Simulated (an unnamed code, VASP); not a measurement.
## Two plane-wave programs on ScHO2

File INCAR:

```
PREC = Accurate
ENCUT = 520
EDIFF = 1E-6
ISMEAR = 0
SIGMA = 0.05
LREAL = F
LASPH = T
NELM = 100
ALGO = Fast
ISIF = 2
LWAVE = F
LCHARG = F
GGA = PE
IVDW = 12
NBANDS = 20
```

File KPOINTS:

```
Automatic mesh
0
Gamma
  9 9 9
```

The input POSCAR:

```
ScHO2
1.0
    1.6051195722      0.9267162171      4.4909599957
   -1.6051195722      0.9267162171      4.4909599957
    0.0000000000     -1.8534324342      4.4909599957
Sc H O
1 1 2
Direct
   -0.0475304932     -0.0475304932      0.1952622797
    0.5000000000      0.5000000000      0.5000000000
    0.5897283850      0.5897283850      0.5897283850
    0.4102716150      0.4102716150      0.4102716150
```

Input for the unnamed code:

```yaml
crystal:
  lattice:
    - [1.6051195722, 0.9267162171, 4.4909599957]
    - [-1.6051195722, 0.9267162171, 4.4909599957]
    - [0.0, -1.8534324342, 4.4909599957]
  atoms:
    - { symbol: Sc, position: [-0.0475304932, -0.0475304932, 0.1952622797] }
    - { symbol: H, position: [0.5, 0.5, 0.5] }
    - { symbol: O, position: [0.589728385, 0.589728385, 0.589728385] }
    - { symbol: O, position: [0.410271615, 0.410271615, 0.410271615] }
basis:
  ecutwfc: 420
kpoints:
  mp_grid: { grid: [9, 9, 9] }
hamiltonian:
  xc: pbe
  dispersion: d3bj
scf:
  occupations: { method: gaussian, width: 0.05 }
output:
  forces: true
  stress: true
  eigenvalues: true
```

Alike in both runs: task single point; functional PBE; dispersion D3(BJ); k mesh 9 × 9 × 9; occupations gaussian, width 0.05 eV; no spin polarisation.

|  | VASP | unnamed code |
| --- | --- | --- |
| version | VASP 6.6.1 | unnamed code |
| potentials or method | VASP PAW PBE potentials, release 64 (Sc_sv, H, O) | scalar-relativistic, plane waves, PAW |
| plane-wave cutoff (eV) | 520 | 420 |
| valence electrons in the cell | 24 | 24 |

```tsv
	VASP	unnamed code	unnamed code less VASP
gap on the k mesh at the Fermi level (eV)	3.04	3.05	+0.012
least direct gap on the mesh (eV)	3.41	3.42	+0.012
pressure (GPa)	23.2	22.1	-1.10
largest component of the traceless stress (GPa)	44.60	43.54	-1.060
rms of the force components (eV/Å)	3.092	3.039	-0.0534
```

Atom by atom the forces differ by 0.065 eV/Å (rms over components).

Caveats: so large a pressure means that the cell lies far from this level's equilibrium, or that cutoff or potentials fall short (VASP); an odd mesh through Γ misses points on the zone boundary, where band edges often lie; forces of over 1 eV/Å show positions far from the minimum, so gaps and moduli don't describe the material at rest.
